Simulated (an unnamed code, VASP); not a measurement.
## Cross-check of TePb between VASP and the unnamed code

Aim: how closely do two programs agree when they are given the same cell, functional and k mesh?

Program: the unnamed code. Level of theory: plane waves, with VASP 6.6.1 beside it; single point at PBE, single point at r2SCAN and single point at PBE, spin-orbit coupling. Results are calculated unless marked as measured.

## 1. The structure

It takes space group Fm-3m (No. 225, cubic). Conventional cell: a = 6.462 Å, b = 6.462 Å, c = 6.462 Å, α = 90.00°, β = 90.00°, γ = 90.00°. Nearest to Pb lie 6 Te at 3.23 Å. Nearest to Te lie 6 Pb at 3.23 Å. Farther neighbours and most contacts between anions are not listed.

## 2. The unnamed code: single point, PBE

The unnamed code runs on its default PAW (the set named soft_2) files.

With cell and atoms fixed, the geometry can't cause a difference; cores, projectors, grids and the points listed under the comparison can.

Contents of input.yaml:

```yaml
crystal:
  lattice:
    - [0.0, 3.231, 3.231]
    - [3.231, 0.0, 3.231]
    - [3.231, 3.231, 0.0]
  atoms:
    - { symbol: Pb, position: [0.0, 0.0, 0.0] }
    - { symbol: Te, position: [0.5, 0.5, 0.5] }
hamiltonian:
  xc: pbe
  pseudopotentials: { kind: paw }
kpoints:
  mp_grid: { grid: [9, 9, 9] }
scf:
  occupations: { method: gaussian, width: 0.05 }
  n_extra_bands: 4
output:
  forces: true
  stress: true
  eigenvalues: true
```

Command:

```sh
$ dft run input.yaml --threads 2 --pin off --max-ram 4608MiB --backend cpu --events-out ev --progress --plain --runs-dir out
```

Numbers of over 12 decimals in the logs are rounded to 6 here.

Log:

```text
scf.n_extra_bands = 4 over 15 filled bands (N_el = 30.0): the run solves 19 bands
Engine: dft, aarch64-unknown-linux-gnu
Pseudopotentials: kind: paw
Pseudopotential: Pb, paw, valence charge 14, recommended cutoff 420 eV (normal), Pb.paw
Pseudopotential: Te, paw, valence charge 16, recommended cutoff 420 eV (normal), Te.paw
Functional definition: PBE
  parameter kappa = 0.804
  parameter beta = 0.066725
  exchange = pbe_x(kappa = kappa, mu = beta*pi^2/3)
  correlation = pbe_c(beta = beta)
Crystal: 2 atoms, lattice volume = 67.459 Å³
Basis set: ecut = 420 eV, 1363 PW (Γ), exchange–correlation on 64×64×64 points (8 copies of the dense FFT grid, shifted against one another)
Bands: 19, of which v1, the nominal top of the filled ones, is band 15 counted from 1 (14 counted from 0)
Symmetry: 48 space group operations
Space group: Fm-3m (ITA 225), of the structure as read, at distance tolerance 4.1e-5 Å
k-points: 35 of 729
Non-local potential: Pb, projectors of the file, l = 0: 2, l = 1: 2, l = 2: 2, l = 3: 2
Non-local potential: Te, projectors of the file, l = 0: 2, l = 1: 2, l = 2: 2, l = 3: 2
PAW form: soft (Blöchl's): semilocal exchange-correlation on the pseudo side does not see the compensation charge
PAW one-centre angular grid: Pb, 590 points (default); XC on 64 Gauss nodes
PAW one-centre angular grid: Te, 590 points (default); XC on 64 Gauss nodes
Initial density: superposition of atomic densities (neutral atoms: chi_scale 0, normalization atom), corrected by the library's trained network
Initial wavefunctions: pseudopotential atomic-orbital guess
Functional: x = pbe(κ = 0.804, μ = 0.219515), c = pbe(β = 0.066725)
SCF iter   1: F=—  HF=-18887.166647 eV  |F-HF|=—  |Δ(HF+E_count)|=         —  Δρ=5.08e-4  dr2=1.82e-4  ethr=1.77e-3  ⟨swp⟩=6.6  Hψ=3494  notcnv=0
preconditioner: auto → none  [insulator: Δε(μ)=0.905 eV  Ē_g=14.729 eV  σ=0.050 eV  W_gap=1.00  n_scr=14 (ndim 8)  ℏωp=20.2 eV  f_vac=0.014  D(μ)=0.00/eV (n_scr^D=0)  ε∞_Penn≈2.9]
SCF iter   2: F=—  HF=-18887.164773 eV  |F-HF|=—  |Δ(HF+E_count)|=   1.87e-3  Δρ=3.76e-4  dr2=8.01e-5  ethr=6.07e-7  ⟨swp⟩=3.0  Hψ=1778  notcnv=0
SCF iter   3: F=—  HF=-18887.164771 eV  |F-HF|=—  |Δ(HF+E_count)|=   2.41e-6  Δρ=1.84e-4  dr2=1.43e-5  ethr=2.67e-7  ⟨swp⟩=2.0  Hψ=943  notcnv=0
SCF iter   4: F=—  HF=-18887.164797 eV  |F-HF|=—  |Δ(HF+E_count)|=   2.57e-5  Δρ=6.44e-5  dr2=3.09e-6  ethr=4.77e-8  ⟨swp⟩=2.0  Hψ=1190  notcnv=0
SCF iter   5: F=—  HF=-18887.164795 eV  |F-HF|=—  |Δ(HF+E_count)|=   1.68e-6  Δρ=2.89e-5  dr2=6.54e-7  ethr=1.03e-8  ⟨swp⟩=2.0  Hψ=1186  notcnv=0
SCF iter   6: F=-18887.164795 eV  HF=-18887.164795 eV  |F-HF|=8.30e-8  |Δ(HF+E_count)|=   1.51e-7  Δρ=9.51e-6  dr2=6.72e-8  ethr=3.33e-10  ⟨swp⟩=4.7  Hψ=3599  notcnv=0
SCF 1 converged in 6 iterations: F = -18887.164795 eV  dr2 = 6.72e-8
  greatest PAW one-centre occupation: 0.998 electrons in one spin orbital (limit 2), on the Te atom at site 1 (counted from 0), in its partial waves of l = 2
SCF converged after 6 iterations
Free energy (F): -18887.164795 eV
Harris-Foulkes:  -18887.164795 eV  (|F-HF|=8.30e-8)
Internal energy: -18887.164795 eV  (E = F + TS)
E sigma→0 (E₀):  -18887.164795 eV
Fermi energy:    9.091194 eV
--- Per-component energies (eV) ---
  E_band       = -316.498672
  E_kinetic    = 468.381996
  E_local      = -2385.426277  (includes V_loc(G=0)·N_el)
  E_nonlocal   = 39.819564
  E_hartree    = 1255.105118
  E_xc         = -345.573241
  E_vxc        = -237.126152  (∫ρ·V_xc dr)
  E_paw        = -15066.552645  (= ΣΔE_a)
  E_vpaw       = -712.341587  (= ΣTr[D̂ρ^β])
  E_aug_tail   = -0.000145  (compensation charges beyond the density's cutoff)
  E_ewald      = -2852.919164
  E_smearing   = -0.000000  (= −TS)
  E_closure    = 0.000000  (closes the sum)
  Σ components = -18887.164795   (vs F -18887.164795, Δ=0.00e0)
--- Forces (eV/Å), atoms counted from 1 ---
  atom   1  Pb    -0.00000000    -0.00000000    -0.00000000
  atom   2  Te     0.00000000    -0.00000000    -0.00000000
  max |Σ_I F_I| component: 2.93e-29 eV/Å
--- Stress (GPa, compression-positive) ---
        2.124637       0.000000      -0.000000
        0.000000       2.124637      -0.000000
       -0.000000      -0.000000       2.124637
  P = ⅓ Tr σ = 2.1246 GPa (21.246 kbar)
--- Band table (eV; the first three rows and the last of 35) ---
  k-point 0: bands = [... 11 lower, 3.1129, 7.3507, 7.3507, 7.3507, 12.7794, 12.7794, 12.7794, 14.5198]
  k-point 1: bands = [... 11 lower, 2.7609, 7.3821, 7.3821, 7.5503, 12.1351, 12.2898, 12.2898, 14.3646]
  k-point 2: bands = [... 11 lower, 1.9337, 7.4794, 7.4794, 7.9479, 11.0749, 11.3795, 11.3795, 14.5274]
  k-point 34: bands = [... 11 lower, 0.7162, 4.9805, 5.0963, 8.2071, 10.4766, 13.6269, 14.0055, 15.1949]
```

Wall time 3.1 s (2 threads of Arm Neoverse N1, shared host); peak memory 0.36 GiB.

The run ends at a pressure of 2.12 GPa.

## 3. VASP: single point, PBE

The same cell, functional, mesh and smearing now go to VASP, with its own data sets and cutoff.

Lines of VASP's logs that name or quote its potential files are left out.

Contents of INCAR:

```
SYSTEM = TePb
PREC = Accurate
ENCUT = 400
EDIFF = 1E-07
NELM = 100
ISMEAR = 0
SIGMA = 0.05
LREAL = .FALSE.
ALGO = Normal
GGA = PE
NBANDS = 40
LWAVE = .FALSE.
LCHARG = .FALSE.
KPAR = 4
LOPTICS = .TRUE.
NEDOS = 2000
CSHIFT = 0.2
```

Contents of POSCAR:

```
TePb
1.0
    0.0000000000      3.2310000000      3.2310000000
    3.2310000000      0.0000000000      3.2310000000
    3.2310000000      3.2310000000      0.0000000000
Pb Te
1 1
Direct
    0.0000000000      0.0000000000      0.0000000000
    0.5000000000      0.5000000000      0.5000000000
```

Contents of KPOINTS:

```
Automatic mesh
0
Gamma
9 9 9
0 0 0
```

PAW data sets: Pb_d and Te (PBE family, release 64).

Command:

```sh
$ mpirun -np 4 vasp_std
```

Log:

```text
[banner, memory and clock lines left out]
running    4 mpi-ranks, on    1 nodes
 distrk:  each k-point on    1 cores,    4 groups
 distr:  one band on    1 cores,    1 groups

 POSCAR found type information on POSCAR PbTe
 POSCAR found :  2 types and       2 ions
 LDA part: xc-table for (Slater+PW92), standard interpolation
 POSCAR, INCAR and KPOINTS ok, starting setup
 FFT: planning ... GRIDC
 FFT: planning ... GRID_SOFT
 FFT: planning ... GRID
 WAVECAR not read
 entering main loop
       N       E                     dE             d eps       ncg     rms          rms(c)
DAV:   1     0.176347686191E+03    0.17635E+03   -0.61283E+03  2856   0.396E+02
DAV:   2     0.101279976493E+02   -0.16622E+03   -0.15076E+03  2944   0.162E+02
DAV:   3    -0.709260504657E+01   -0.17221E+02   -0.16976E+02  3368   0.502E+01
DAV:   4    -0.760766803675E+01   -0.51506E+00   -0.51452E+00  3504   0.866E+00
DAV:   5    -0.762249366098E+01   -0.14826E-01   -0.14824E-01  3736   0.156E+00    0.331E+00
DAV:   6    -0.750386757535E+01    0.11863E+00   -0.15655E-01  4560   0.151E+00    0.206E+00
DAV:   7    -0.749971400405E+01    0.41536E-02   -0.45968E-02  4112   0.557E-01    0.849E-01
DAV:   8    -0.750162577350E+01   -0.19118E-02   -0.52511E-03  3784   0.347E-01    0.111E-01
DAV:   9    -0.750168853296E+01   -0.62759E-04   -0.20076E-04  4168   0.610E-02    0.406E-02
DAV:  10    -0.750171620869E+01   -0.27676E-04   -0.39406E-05  3632   0.287E-02    0.174E-02
DAV:  11    -0.750171870527E+01   -0.24966E-05   -0.98822E-06  3568   0.116E-02    0.339E-03
DAV:  12    -0.750171885969E+01   -0.15441E-06   -0.15760E-06  3304   0.386E-03    0.218E-03
DAV:  13    -0.750171887513E+01   -0.15442E-07   -0.21583E-07  3408   0.156E-03
   1 F= -.75017189E+01 E0= -.75017189E+01  d E =-.701113E-11
 optical routines
 imaginary and real dielectric function
 recalculating local potential from charge density
 direction            1
 direction            2
 direction            3
```

OUTCAR, selected parts (step 3):

```text
ion  position               nearest neighbor table
   1  0.000  0.000  0.000-   2 3.23   2 3.23   2 3.23   2 3.23   2 3.23   2 3.23
   2  0.500  0.500  0.500-   1 3.23   1 3.23   1 3.23   1 3.23   1 3.23   1 3.23

  LATTYP: Found a face centered cubic cell.
 ALAT       =     6.4620000000

 Subroutine GETGRP returns: Found 48 space group operations
 (whereof 48 operations were pure point group operations)

The static configuration has the point symmetry O_h .

 Found     35 irreducible k-points:

   k-points           NKPTS =     35   k-points in BZ     NKDIM =     35   number of bands    NBANDS=     40

   dimension x,y,z NGX =    30 NGY =   30 NGZ =   30
   dimension x,y,z NGXF=    60 NGYF=   60 NGZF=   60

   ENCUT  =  400.0 eV  29.40 Ry    5.42 a.u.   7.45  7.45  7.45*2*pi/ulx,y,z

   NELECT =      20.0000    total number of electrons

 k-points in reciprocal lattice and weights: Automatic mesh
   0.00000000  0.00000000  0.00000000       0.001
   0.11111111  0.00000000  0.00000000       0.011
   0.22222222  0.00000000  0.00000000       0.011
   0.33333333  0.00000000  0.00000000       0.011
   0.44444444  0.00000000  0.00000000       0.011
   0.11111111  0.11111111  0.00000000       0.008
   0.22222222  0.11111111  0.00000000       0.033
   0.33333333  0.11111111  0.00000000       0.033
   0.44444444  0.11111111  0.00000000       0.033
[...]
-0.33333333  0.44444444  0.11111111       0.033
  -0.33333333  0.44444444  0.22222222       0.033

 average (electrostatic) potential at core
       1 -91.6483       2 -88.2200

 E-fermi :   5.7682

 k-point     1 :       0.0000    0.0000    0.0000
  band No.  band energies     occupation
    ...
      6      -6.3940      2.00000
      7       0.0304      2.00000
      8       4.2778      2.00000
      9       4.2778      2.00000
     10       4.2778      2.00000
     11       9.7032      0.00000
     12       9.7032      0.00000
     13       9.7032      0.00000
     14      11.4208      0.00000
     15      11.4208      0.00000
    ...

 k-point     2 :       0.1111    0.0000    0.0000
  band No.  band energies     occupation
    ...
      6      -6.2880      2.00000
      7      -0.3213      2.00000
      8       4.3092      2.00000
      9       4.3092      2.00000
     10       4.4765      2.00000
     11       9.0577      0.00000
     12       9.2120      0.00000
     13       9.2120      0.00000
     14      11.2740      0.00000
     15      11.6552      0.00000
    ...

 k-point     3 :       0.2222    0.0000    0.0000
  band No.  band energies     occupation
    ...
      6      -5.9797      2.00000
      7      -1.1483      2.00000
      8       4.4066      2.00000
      9       4.4066      2.00000
     10       4.8724      2.00000
     11       7.9974      0.00000
     12       8.3015      0.00000
     13       8.3015      0.00000
     14      11.4413      0.00000
     15      12.2944      0.00000
    ...

  Total        0.8724443      0.8724443      0.8724443     -0.0000000      0.0000000      0.0000000
  in kB       20.7208427     20.7208427     20.7208427     -0.0000000      0.0000000      0.0000000
  external PRESSURE =      20.7208427 kB  Pullay stress =       0.0000000 kB

  energy-cutoff  :      400.00
  volume of cell :       67.46
      direct lattice vectors                 reciprocal lattice vectors
     0.000000000  3.231000000  3.231000000    -0.154750851  0.154750851  0.154750851
     3.231000000  0.000000000  3.231000000     0.154750851 -0.154750851  0.154750851
     3.231000000  3.231000000  0.000000000     0.154750851  0.154750851 -0.154750851

 POSITION                                       TOTAL-FORCE (eV/Angst)
 -----------------------------------------------------------------------------------
      0.00000      0.00000      0.00000        -0.000000      0.000000     -0.000000
      3.23100      3.23100      3.23100         0.000000      0.000000      0.000000
 -----------------------------------------------------------------------------------
    total drift:                               -0.000000      0.000000      0.000000

  FREE ENERGIE OF THE ION-ELECTRON SYSTEM (eV)
  ---------------------------------------------------
  free  energy   TOTEN  =        -7.5017188751 eV

  energy  without entropy=       -7.5017188751  energy(sigma->0) =       -7.50171888

 plasma frequency squared (from intraband transitions) (eV^2)
  --------------------------------------------------------------------------------------
       0.000      -0.000      -0.000
      -0.000       0.000      -0.000
       0.000       0.000       0.000

[... 3 further parts left out ...]
```

## 4. Differences

Known differences besides the PAW data sets themselves: the data sets hold 30 valence electrons in the unnamed code (default PAW (the set named soft_2) files) and 20 in VASP; the cutoff is 420 eV in the unnamed code and 400 eV in VASP; VASP leaves aspherical gradient terms in its spheres out (LASPH is not set), the unnamed code keeps them. Total energies have different zeros and are not compared.

Compared:

```csv
quantity,unnamed code,VASP,difference
pressure (GPa),2.12,2.07,+0.05
gap on the k mesh (eV),0.907,0.911,-0.003
```

The unnamed code's pressure holds a Pulay correction of 0.02 GPa; VASP's holds none.

## 5. VASP: single point, r2SCAN

With cell and atoms fixed, the geometry can't cause a difference; cores, projectors, grids and the points listed under the comparison can.

INCAR, as its differences from that of step 3:

```diff
@@ -9,3 +9,4 @@
 ALGO = Normal
-GGA = PE
+METAGGA = R2SCAN
+LASPH = .TRUE.
 NBANDS = 40
```

POSCAR is that of step 3.

KPOINTS is that of step 3.

Command:

```sh
$ mpirun -np 4 vasp_std
```

Log:

```text
[banner, memory and clock lines left out]
running    4 mpi-ranks, on    1 nodes
[...]
|                                                                             |
|               ----> ADVICE to this user running VASP <----                  |
|                                                                             |
|     You enforced a specific xc type in the INCAR file but a different       |
|     [... a line on the potential file left out ...]
|     I HOPE YOU KNOW WHAT YOU ARE DOING!                                     |
|                                                                             |

 LDA part: xc-table for (None), standard interpolation
 POSCAR, INCAR and KPOINTS ok, starting setup
[...]
entering main loop
       N       E                     dE             d eps       ncg     rms          rms(c)
DAV:   1     0.101565451075E+03    0.10157E+03   -0.62680E+03  2848   0.406E+02
DAV:   2    -0.689110684362E+02   -0.17048E+03   -0.15429E+03  2928   0.164E+02
DAV:   3    -0.865300701282E+02   -0.17619E+02   -0.17366E+02  3424   0.515E+01
DAV:   4    -0.870490367813E+02   -0.51897E+00   -0.51842E+00  3464   0.877E+00
[...]
DAV:  15    -0.826944325845E+02   -0.11197E-05   -0.43839E-07  3352   0.285E-03    0.107E-02
DAV:  16    -0.826944328558E+02   -0.27131E-06   -0.11871E-07  3776   0.126E-03    0.365E-03
DAV:  17    -0.826944328779E+02   -0.22130E-07   -0.17484E-08  2248   0.732E-04
   1 F= -.82694433E+02 E0= -.82694433E+02  d E =-.411095E-11
 optical routines
 imaginary and real dielectric function
 direction            1
 direction            2
 direction            3
```

OUTCAR, selected parts (step 5):

```text
  Total        0.6339587      0.6339587      0.6339587     -0.0000000     -0.0000000     -0.0000000
  in kB       15.0567303     15.0567303     15.0567303     -0.0000000     -0.0000000     -0.0000000
  external PRESSURE =      15.0567303 kB  Pullay stress =       0.0000000 kB

 POSITION                                       TOTAL-FORCE (eV/Angst)
 -----------------------------------------------------------------------------------
      0.00000      0.00000      0.00000         0.000000      0.000000     -0.000000
      3.23100      3.23100      3.23100        -0.000000      0.000000      0.000000
 -----------------------------------------------------------------------------------
    total drift:                               -0.000000      0.000000      0.000000

  FREE ENERGIE OF THE ION-ELECTRON SYSTEM (eV)
  ---------------------------------------------------
  free  energy   TOTEN  =       -82.6944328779 eV

  energy  without entropy=      -82.6944328779  energy(sigma->0) =      -82.69443288

[... 2 parts as in an earlier step ...]

[... 1 further part left out ...]
[key lines of the parts left out:]
E-fermi :   5.6747
```

## 6. The unnamed code: single point, r2SCAN

The same cell, functional, mesh and smearing now go to the unnamed code, which takes its cutoff from its data sets.

input.yaml, as its differences from that of step 2:

```diff
@@ -9,3 +9,3 @@
 hamiltonian:
-  xc: pbe
+  xc: r2scan
   pseudopotentials: { kind: paw }
```

Command:

```sh
$ dft run input.yaml --threads 2 --pin off --max-ram 4608MiB --backend cpu --events-out ev --progress --plain --runs-dir out
```

Log:

```text
[...]
Crystal: 2 atoms, lattice volume = 67.459 Å³
Basis set: ecut = 500 eV, 1687 PW (Γ), exchange–correlation on 144×144×144 points (64 copies of the dense FFT grid, shifted against one another)
Bands: 19, of which v1, the nominal top of the filled ones, is band 15 counted from 1 (14 counted from 0)
Symmetry: 48 space group operations
[...]
k-points: 35 of 729
[...]
--- Band table (eV; the first three rows and the last of 35) ---
  k-point 0: bands = [... 11 lower, 2.9672, 7.0833, 7.0833, 7.0833, 12.9334, 12.9334, 12.9334, 14.7831]
  k-point 1: bands = [... 11 lower, 2.5672, 7.1177, 7.1177, 7.3270, 12.2986, 12.4165, 12.4165, 14.6235]
  k-point 2: bands = [... 11 lower, 1.6520, 7.2227, 7.2227, 7.7988, 11.2307, 11.4605, 11.4605, 14.7966]
  k-point 34: bands = [... 11 lower, 0.3355, 4.6953, 4.8056, 8.0113, 10.5746, 13.8457, 14.2419, 15.4737]
[key lines of the parts left out:]
SCF converged after 6 iterations
Free energy (F): -18916.676527 eV
Fermi energy:    9.123004 eV
P = ⅓ Tr σ = 1.5192 GPa (15.192 kbar)
```

It took 11 s on 2 threads; peak memory 0.57 GiB.

The run ends at a pressure of 1.52 GPa.

[end of part 1 of 2]

[Lines on the potential files, build, host, timing and source positions are cut from VASP's logs without a mark.]

[Logs are printed without paths, hosts, clocks, repeated set-up lines and the standing remarks that a program may print on its own settings, such as how far it seeks lower states.]

[Hosts, paths, dates, database ids (printed as entryN), source tags and the programs' standing remarks are cut or masked in the printed files.]
